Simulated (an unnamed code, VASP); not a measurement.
# CdSe: VASP and the unnamed code over several settings

```xyz
2
Lattice="0.0000 3.1305 3.1305 3.1305 0.0000 3.1305 3.1305 3.1305 0.0000" Properties=species:S:1:pos:R:3 pbc="T T T"
Cd    0.0000    0.0000    0.0000
Se    1.5652    1.5652    1.5652
```

Change from the starting cell: volume scaled by 1.06.

Single points on this cell with VASP 6.6.1 and the unnamed code. Each row is one pair of runs. Alike in all rows: spin: off; k mesh: 8 × 8 × 8; smearing: fermi-dirac, width 0.05 eV; VASP's potentials, cutoff: VASP PAW PBE potentials, release 64 (Cd, Se), 520 eV.

| level | unnamed code's potentials, cutoff | gap on the k mesh at the Fermi level (eV), VASP | gap on the k mesh at the Fermi level (eV), the unnamed code | least direct gap on the mesh (eV), VASP | least direct gap on the mesh (eV), the unnamed code | pressure (GPa), VASP | pressure (GPa), the unnamed code |
| --- | --- | --- | --- | --- | --- | --- | --- |
| PBE | PseudoDojo standard (PBE files), 1388 eV | 0.43 | 0.43 | 0.43 | 0.43 | -1.1 | -1.3 |
| PBE | unnamed-code PAW, 420 eV | 0.43 | 0.43 | 0.43 | 0.43 | -1.1 | -1.3 |
| PBE | unnamed-code PAW polarizable, 420 eV | 0.43 | 0.43 | 0.43 | 0.43 | -1.1 | -1.3 |
| PBE | unnamed-code PAW earlier set, 580 eV | 0.43 | 0.43 | 0.43 | 0.43 | -1.1 | -1.3 |
| r2SCAN | unnamed-code PAW, 500 eV | 0.89 | 0.90 | 0.89 | 0.90 | -2.6 | -2.8 |

Gap on the k mesh at the fermi level (eV): the two programs differ by at most 0.011; least direct gap on the mesh (eV): the two programs differ by at most 0.011; pressure (GPa): the two programs differ by at most 0.21.

Caveats: the PAW data sets were made with another functional, which shifts forces and pressure a little (VASP); the PAW data sets come from PBE, with cores solved anew for the run's functional, which leaves a small shift of forces and pressure (unnamed code).

Wall times: PBE single point in the unnamed code (4 runs), 1.8 to 5 s each on 1 to 2 threads; r2SCAN single point in the unnamed code, 6.3 s on 2 threads. They ran on various Arm Neoverse and Intel Xeon processors. Each time covers all that its run computed. The hosts were shared, and the unnamed code was a development build.
